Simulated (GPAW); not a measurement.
# Fe (P6_3/mmc) in GPAW: notebook

One crystal, Fe, is run at these levels: r2SCAN, PBE; tasks: relaxation of cell and atoms.

Program: GPAW 26.7.0. These are calculated values, not measurements. Logs are shortened: lines on timing, memory, paths and dates and some standing lists are left out, and cuts for length are marked. The log counts tension as positive stress, the text compression.

## Step 1: The structure

The structure is hexagonal, space group P6_3/mmc (No. 194). The conventional cell has a = 2.434 Å, b = 2.434 Å, c = 3.842 Å, α = 90.00°, β = 90.00°, γ = 120.00°. Fe (site symmetry -6m2) is surrounded by 12 Fe at 2.38 to 2.43 Å.

This isn't the form of Fe at room conditions, which is bcc.

## Step 2: Relaxation of cell and atoms, r2SCAN, collinear spin, ferromagnetic start

File run.py:

```python
from ase.filters import FrechetCellFilter
from ase.io import read, write
from ase.optimize import FIRE
from gpaw import GPAW, PW

atoms = read('Fe.cif')
atoms.set_initial_magnetic_moments([3.0, 3.0])

calc = GPAW(mode=PW(600),
            xc='MGGA_X_R2SCAN+MGGA_C_R2SCAN',
            kpts={'size': (9, 9, 5), 'gamma': True},
            occupations={'name': 'fermi-dirac', 'width': 0.05},
            nbands=19,
            convergence={'density': 1e-06, 'energy': 1e-06, 'eigenstates': 1e-10},
            maxiter=150,
            txt='gpaw.txt')
atoms.calc = calc
opt = FIRE(FrechetCellFilter(atoms), trajectory='relax.traj', logfile='-')
done = opt.run(fmax=0.05, steps=100)
calc.write('gs.gpw')
write('result.traj', atoms)
print('Converged:', done)
print('Cell:', atoms.cell.cellpar().round(4))
print('Volume:', round(atoms.get_volume(), 4))
print(atoms.get_scaled_positions().round(5))
```

File Fe.cif:

```cif
data_Fe
_cell_length_a 2.43415759
_cell_length_b 2.43415759
_cell_length_c 3.84193447
_cell_angle_alpha 90.00000000
_cell_angle_beta 90.00000000
_cell_angle_gamma 120.00000000
_space_group_name_H-M_alt 'P6_3/mmc'
_space_group_name_Hall '-P 6c 2c'
_space_group_IT_number 194
loop_
_space_group_symop_operation_xyz
'x,y,z'
'-x,-y,-z'
'x-y,x,z+1/2'
'-x+y,-x,-z+1/2'
'-y,x-y,z'
'y,-x+y,-z'
'-x,-y,z+1/2'
'x,y,-z+1/2'
'-x+y,-x,z'
'x-y,x,-z'
'y,-x+y,z+1/2'
'-y,x-y,-z+1/2'
'-y,-x,-z+1/2'
'y,x,z+1/2'
'-x,-x+y,-z'
'x,x-y,z'
'-x+y,y,-z+1/2'
'x-y,-y,z+1/2'
'y,x,-z'
'-y,-x,z'
'x,x-y,-z+1/2'
'-x,-x+y,z+1/2'
'x-y,-y,-z'
'-x+y,y,z'
loop_
_atom_site_label
_atom_site_type_symbol
_atom_site_symmetry_multiplicity
_atom_site_Wyckoff_symbol
_atom_site_fract_x
_atom_site_fract_y
_atom_site_fract_z
_atom_site_occupancy
Fe1 Fe 2 c 0.6666666667 0.3333333333 0.7500000000 1
```

Potentials or basis: GPAW PAW data sets (gpaw-data 1.2.1), pw.

Started as:

```bash
$ OMP_NUM_THREADS=1 python run.py
```

gpaw.txt:

```text
__  _  _
 | _ |_)|_||  |
 |__||  | ||/\| - 26.7.0

Input parameters:
  mode=PW(ecut=600.0),
  convergence={'density': 1e-06, 'energy': 1e-06, 'eigenstates': 1e-10},
  kpts=MonkhorstPack(size=(9, 9, 5), gamma=True),
  maxiter=150,
  nbands=19,
  occupations=Occupations(name='fermi-dirac', width=0.05),
  xc=XC(name='MGGA_X_R2SCAN+MGGA_C_R2SCAN')

Diagonalizing LCAO Hamiltonian
Converting LCAO to pw mode

          Fe

        Fe

Atoms  # Å, Bohr magnetons
|   | symbol |         x |        y |        z |    initial magnetic moments |
|---|--------|-----------|----------|----------|-----------------------------|
| 0 |     Fe |  1.217079 | 0.702681 | 2.881451 | ( 0.0000,  0.0000,  3.0000) |
| 1 |     Fe | -0.000000 | 1.405362 | 0.960484 | ( 0.0000,  0.0000,  3.0000) |

Unit cell  # Å
| periodic |         x |        y |        z |  lengths |     angles |
|----------|-----------|----------|----------|----------|------------|
|      yes |  2.434158 | 0.000000 | 0.000000 | 2.434158 |  90.000000 |
|      yes | -1.217079 | 2.108042 | 0.000000 | 2.434158 |  90.000000 |
|      yes |  0.000000 | 0.000000 | 3.841934 | 3.841934 | 120.000000 |

Number of symmetries: 12
Symmetry operations  # r_c * U_cc + t_c -> r_c
|    | kind |            matrix            |
|----|------|------------------------------|
|  0 |  σ   |  1, 1, 0,  0,-1, 0,  0, 0, 1 |
|  1 |  S6  |  1, 1, 0, -1, 0, 0,  0, 0,-1 |
|  2 |  E   |  1, 0, 0,  0, 1, 0,  0, 0, 1 |
|  3 |  C2  |  1, 0, 0, -1,-1, 0,  0, 0,-1 |
|  4 |  C2  |  0, 1, 0,  1, 0, 0,  0, 0,-1 |
|  5 |  C3  |  0, 1, 0, -1,-1, 0,  0, 0, 1 |
|  6 |  S6  |  0,-1, 0,  1, 1, 0,  0, 0,-1 |
|  7 |  σ   |  0,-1, 0, -1, 0, 0,  0, 0, 1 |
|  8 |  σ   | -1, 0, 0,  1, 1, 0,  0, 0, 1 |
|  9 |  i   | -1, 0, 0,  0,-1, 0,  0, 0,-1 |
| 10 |  C3  | -1,-1, 0,  1, 0, 0,  0, 0, 1 |
| 11 |  C2  | -1,-1, 0,  0, 1, 0,  0, 0,-1 |
[... 182 lines left out ...]
Stress tensor  # eV/Ang^3
|         x |         y |         z |
|-----------|-----------|-----------|
| -0.297286 |  0.000000 |  0.000000 |
|  0.000000 | -0.297286 | -0.000000 |
|  0.000000 | -0.000000 | -0.476385 |

Forces  # eV/Ang
|       x |        y |        z |
|---------|----------|----------|
| 0.00000 |  0.00000 | -0.00001 |  # Fe   0
| 0.00000 | -0.00000 |  0.00001 |  # Fe   1

Interpolating wave functions to new cell

          Fe

        Fe

Atoms  # Å, Bohr magnetons
|   | symbol |         x |        y |        z |    initial magnetic moments |
|---|--------|-----------|----------|----------|-----------------------------|
| 0 |     Fe |  1.235043 | 0.713052 | 2.949904 | ( 0.0000,  0.0000,  2.5740) |
| 1 |     Fe | -0.000000 | 1.426104 | 0.983302 | ( 0.0000,  0.0000,  2.5740) |
[... 665 lines left out ...]
Stress tensor  # eV/Ang^3
|        x |         y |         z |
|----------|-----------|-----------|
| 0.016254 |  0.000000 |  0.000000 |
| 0.000000 |  0.016254 | -0.000000 |
| 0.000000 | -0.000000 | -0.015648 |

Forces  # eV/Ang
|       x |       y |        z |
|---------|---------|----------|
| 0.00000 | 0.00000 |  0.00029 |  # Fe   0
| 0.00000 | 0.00000 | -0.00029 |  # Fe   1

Interpolating wave functions to new cell

          Fe

        Fe

Atoms  # Å, Bohr magnetons
|   | symbol |         x |        y |        z |    initial magnetic moments |
|---|--------|-----------|----------|----------|-----------------------------|
| 0 |     Fe |  1.298745 | 0.749831 | 3.238634 | ( 0.0000,  0.0000,  2.9995) |
| 1 |     Fe | -0.000000 | 1.499662 | 1.079546 | ( 0.0000,  0.0000,  2.9995) |
[... 197 lines left out ...]
|         14 |        31.886 |     0.000 |        32.305 |     0.000 |
|         15 |        31.886 |     0.000 |        32.834 |     0.000 |
|        ... |               |           |               |           |
|         18 |        33.108 |     0.000 |        34.638 |     0.000 |

No gap
No difference between direct/indirect transitions

Stress tensor  # eV/Ang^3
|         x |        y |         z |
|-----------|----------|-----------|
|  0.015759 | 0.000000 |  0.000000 |
| -0.000000 | 0.015759 |  0.000000 |
|  0.000000 | 0.000000 | -0.015451 |

Forces  # eV/Ang
|        x |        y |        z |
|----------|----------|----------|
| -0.00000 | -0.00000 |  0.00026 |  # Fe   0
|  0.00000 |  0.00000 | -0.00026 |  # Fe   1

Interpolating wave functions to new cell
[... 438 lines left out ...]
|         14 |        31.970 |     0.000 |        32.272 |     0.000 |
|         15 |        31.970 |     0.000 |        32.879 |     0.000 |
|        ... |               |           |               |           |
|         18 |        33.176 |     0.000 |        34.716 |     0.000 |

No gap
No difference between direct/indirect transitions

Stress tensor  # eV/Ang^3
|         x |        y |         z |
|-----------|----------|-----------|
|  0.013402 | 0.000000 |  0.000000 |
| -0.000000 | 0.013402 |  0.000000 |
|  0.000000 | 0.000000 | -0.014437 |

Forces  # eV/Ang
|        x |        y |        z |
|----------|----------|----------|
| -0.00000 |  0.00000 |  0.00018 |  # Fe   0
|  0.00000 | -0.00000 | -0.00018 |  # Fe   1

Interpolating wave functions to new cell
[... 206 lines left out ...]
|         14 |        32.030 |     0.000 |        32.244 |     0.000 |
|         15 |        32.034 |     0.000 |        32.913 |     0.000 |
|        ... |               |           |               |           |
|         18 |        33.226 |     0.000 |        34.774 |     0.000 |

No gap
No difference between direct/indirect transitions

Stress tensor  # eV/Ang^3
|        x |        y |         z |
|----------|----------|-----------|
| 0.011633 | 0.000000 |  0.000000 |
| 0.000000 | 0.011633 | -0.000000 |
| 0.000000 | 0.000000 | -0.013609 |

Forces  # eV/Ang
|        x |        y |        z |
|----------|----------|----------|
| -0.00000 |  0.00000 |  0.00013 |  # Fe   0
| -0.00000 | -0.00000 | -0.00013 |  # Fe   1

Interpolating wave functions to new cell
[... 1289 lines left out ...]
|iter:   1| |  -31.709457 | -0.16 |       |  +5.8334|
|iter:   2| |  -28.511476 | -0.79 | -1.44 |  +5.8410|
|iter:   3| |  -28.517203 | -2.65 | -2.22 |  +5.8393|
|iter:   4| |  -28.517088 | -3.81 | -2.36 |  +5.8350|
|iter:   5| |  -28.517166 | -4.87 | -2.56 |  +5.8297|
|iter:   6| |  -28.517329 | -5.20 | -2.70 |  +5.8220|
|iter:   7| |  -28.517192 | -5.31 | -2.69 |  +5.8131|
|iter:   8| |  -28.517148 | -5.91 | -2.91 |  +5.8093|
|iter:   9| |  -28.517132 | -6.13 | -3.03 |  +5.8065|
|iter:  10| |  -28.517109 | -6.40 | -3.16 |  +5.8040|
|iter:  11| |  -28.517103 | -7.27 | -3.33 |  +5.8038|
|iter:  12| |  -28.517086 | -6.66 | -3.37 |  +5.8033|
|iter:  13| |  -28.517076 | -6.24 | -3.76 |  +5.8039|
|iter:  14| |  -28.517080c| -7.03 | -4.08 |  +5.8050|
|iter:  15| |  -28.517086c| -7.60 | -4.39 |  +5.8059|
|iter:  16| |  -28.517089c| -8.42 | -4.96 |  +5.8061|
|iter:  17| |  -28.517090c| -9.27 | -5.70 |  +5.8061|
|iter:  18| |  -28.517090c| -9.91 | -5.87 |  +5.8061|
|iter:  19| |  -28.517090c| -9.87 | -6.02c|  +5.8061|
|iter:  20| |  -28.517090c|-10.62c| -6.76c|  +5.8061|

Converged in 20 steps
Energy contributions relative to reference atoms: (reference = -69238.909200)

Energy contributions:
  Kinetic:          26.267039
  Coulomb:         -21.592116
  Zero:              0.021278
  External:          0.000000
  Xc:              -33.202218
  Entropy:          -0.022149
  Spinorbit:         0.000000
  ----------------------------
  Free energy:     -28.528165
  Extrapolated:    -28.517090
[... 44 lines left out ...]
Forces  # eV/Ang
|        x |        y |        z |
|----------|----------|----------|
| -0.00000 |  0.00000 | -0.00009 |  # Fe   0
|  0.00000 | -0.00000 |  0.00009 |  # Fe   1

# Writing to gs.gpw (mode='')
```

stdout:

```text
Step          Energy          fmax
FIRE:    0      -27.704387        4.695758
FIRE:    1      -28.038195        3.595827
FIRE:    2      -28.387310        1.874145
FIRE:    3      -28.522743        0.205103
FIRE:    4      -28.523023        0.198810
FIRE:    5      -28.523545        0.189833
FIRE:    6      -28.524265        0.181908
FIRE:    7      -28.525076        0.171305
FIRE:    8      -28.525939        0.157112
FIRE:    9      -28.526743        0.139555
FIRE:   10      -28.527403        0.118299
FIRE:   11      -28.527940        0.090236
FIRE:   12      -28.528246        0.053926
FIRE:   13      -28.528165        0.008631
Converged: True
Cell: [  2.5686   2.5686   4.3771  90.      90.     120.    ]
Volume: 25.0105
[[0.66667 0.33333 0.75   ]
 [0.33333 0.66667 0.25   ]]
```

Run time: 31 min. Hardware: 1 thread of Arm Neoverse V1, shared host; peak memory 0.77 GiB.

Results:

```
Free energy                            : -28.5282 eV
Relaxed volume                         : 12.51 Å³/atom
Relaxed cell                           : a = 2.569 Å, b = 2.569 Å, c = 4.377 Å, α = 90.00°, β = 90.00°, γ = 120.00°
Space group after relaxing (to 0.05 Å) : P6_3/mmc (No. 194)
Energy gained by relaxing              : 411.0 meV/atom
Ionic steps                            : 14
Pressure after relaxing                : 0.0 GPa
Band gap on the k mesh                 : none (metal or under the smearing width)
Net moment                             : 5.81 μB per cell
Site moments                           : Fe +2.96 μB
```

Stress tensor (GPa, compression positive):
```
0.00 0.00 0.00
0.00 0.00 0.00
0.00 0.00 0.11
```

Step by step:
| step | energy change (eV) | largest force (eV/Å) | pressure (GPa) | volume (Å³) |
| --- | --- | --- | --- | --- |
| 1 | 0.0000 | 0.0000 | 57.20 | 19.71 |
| 2 | -0.3335 | 0.0000 | 37.21 | 20.78 |
| 3 | -0.6823 | 0.0000 | 16.04 | 22.71 |
| 4 | -0.8173 | 0.0003 | -0.90 | 25.24 |
| 5 | -0.8175 | 0.0003 | -0.86 | 25.23 |
| 6 | -0.8180 | 0.0002 | -0.78 | 25.22 |
| 7 | -0.8187 | 0.0002 | -0.66 | 25.20 |
| 8 | -0.8194 | 0.0001 | -0.52 | 25.18 |
| 9 | -0.8202 | 0.0001 | -0.36 | 25.15 |
| 10 | -0.8209 | 0.0000 | -0.20 | 25.12 |
| 11 | -0.8215 | 0.0001 | -0.07 | 25.09 |
| 12 | -0.8219 | 0.0001 | 0.04 | 25.06 |
| 13 | -0.8221 | 0.0001 | 0.08 | 25.03 |
| 14 | -0.8219 | 0.0001 | 0.04 | 25.01 |

Final structure:
```
Fe
1.0
     2.56862    0.00000    0.00000
    -1.28431    2.22449    0.00000
     0.00000    0.00000    4.37714
Fe
2
Direct
  0.66667 0.33333 0.75000
  0.33333 0.66667 0.25000
```

Caveat: each step starts from the last one's moments, so a moment once lost doesn't come back; the real-space grid changes only in steps as the cell moves; the volume moved by over 15 % at a fixed basis, so the end points are rough; the PAW data sets were made with another functional, which shifts forces and pressure a little.

## Step 3: Relaxation of cell and atoms, PBE, collinear spin, ferromagnetic start

run.py, as its differences from that of step 2:

```diff
@@ -5,3 +5,3 @@
 
-atoms = read('Fe.cif')
+atoms = read('POSCAR')
 atoms.set_initial_magnetic_moments([3.0, 3.0])
@@ -9,3 +9,3 @@
 calc = GPAW(mode=PW(600),
-            xc='MGGA_X_R2SCAN+MGGA_C_R2SCAN',
+            xc='PBE',
             kpts={'size': (9, 9, 5), 'gamma': True},
@@ -18,3 +18,3 @@
 opt = FIRE(FrechetCellFilter(atoms), trajectory='relax.traj', logfile='-')
-done = opt.run(fmax=0.05, steps=100)
+done = opt.run(fmax=0.01, steps=40)
 calc.write('gs.gpw')
```

File POSCAR:

```
Fe
1.0
    2.4341575853      0.0000000000      0.0000000000
   -1.2170787927      2.1080423057      0.0000000000
    0.0000000000      0.0000000000      3.8419344700
Fe
2
Direct
    0.6666666667      0.3333333333      0.7500000000
    0.3333333333      0.6666666667      0.2500000000
```

Potentials or basis: GPAW PAW data sets (gpaw-data 1.2.1), pw.

Started as:

```bash
$ OMP_NUM_THREADS=1 python run.py
```

Run time: 7 min. Hardware: 1 thread of Arm Neoverse V1, shared host; peak memory 0.25 GiB.

Results (log left out):

```yaml
Free_energy: -17.8929 eV
Relaxed_volume: 10.30 Å³/atom
Relaxed_cell: a = 2.467 Å, b = 2.467 Å, c = 3.906 Å, α = 90.00°, β = 90.00°, γ = 120.00°
Space_group_after_relaxing_to_0.05_Å: P6_3/mmc (No. 194)
Energy_gained_by_relaxing: 19.1 meV/atom
Ionic_steps: 20
Pressure_after_relaxing: 0.1 GPa
Band_gap_on_the_k_mesh: none (metal or under the smearing width)
Net_moment: 0.00 μB per cell
```

Step by step:
```tsv
step	energy change (eV)	largest force (eV/Å)	pressure (GPa)	volume (Å³)
1	0.0000	0.0000	14.08	19.71
2	-0.0194	0.0000	9.62	19.97
3	-0.0366	0.0000	2.66	20.42
4	-0.0341	0.0000	-4.32	20.92
5	-0.0347	0.0000	-4.04	20.90
6	-0.0356	0.0000	-3.49	20.86
7	-0.0367	0.0000	-2.69	20.80
8	-0.0377	0.0000	-1.70	20.72
9	-0.0382	0.0000	-0.58	20.64
10	-0.0381	0.0000	0.61	20.56
11	-0.0381	0.0000	0.60	20.56
12	-0.0381	0.0000	0.58	20.56
13	-0.0382	0.0000	0.55	20.56
14	-0.0382	0.0000	0.51	20.56
15	-0.0382	0.0000	0.46	20.57
16	-0.0382	0.0000	0.40	20.57
17	-0.0382	0.0000	0.33	20.58
18	-0.0382	0.0000	0.26	20.58
19	-0.0382	0.0000	0.16	20.59
20	-0.0383	0.0000	0.06	20.60
```

Final structure:
```xyz
2
Lattice="2.4674 0.0000 0.0000 -1.2337 2.1368 0.0000 0.0000 0.0000 3.9064" Properties=species:S:1:pos:R:3 pbc="T T T"
Fe    1.2337    0.7123    2.9298
Fe    0.0000    1.4246    0.9766
```

Levels at points of the mesh, in eV from the Fermi level:
Spin up:
```
           k point  band 6  band 7  band 8  band 9  band 10  band 11
(0.00, 0.00, 0.00)   -1.23   -1.23   -0.87   -0.87     0.34     0.67
```
Spin down:
| k point | band 6 | band 7 | band 8 | band 9 | band 10 | band 11 |
| --- | --- | --- | --- | --- | --- | --- |
| (0.00, 0.00, 0.00) | -1.23 | -1.23 | -0.87 | -0.87 | 0.34 | 0.67 |

Caveat: each step starts from the last one's moments, so a moment once lost doesn't come back; the starting moments collapsed, and a magnetic state may lie lower; the real-space grid changes only in steps as the cell moves.
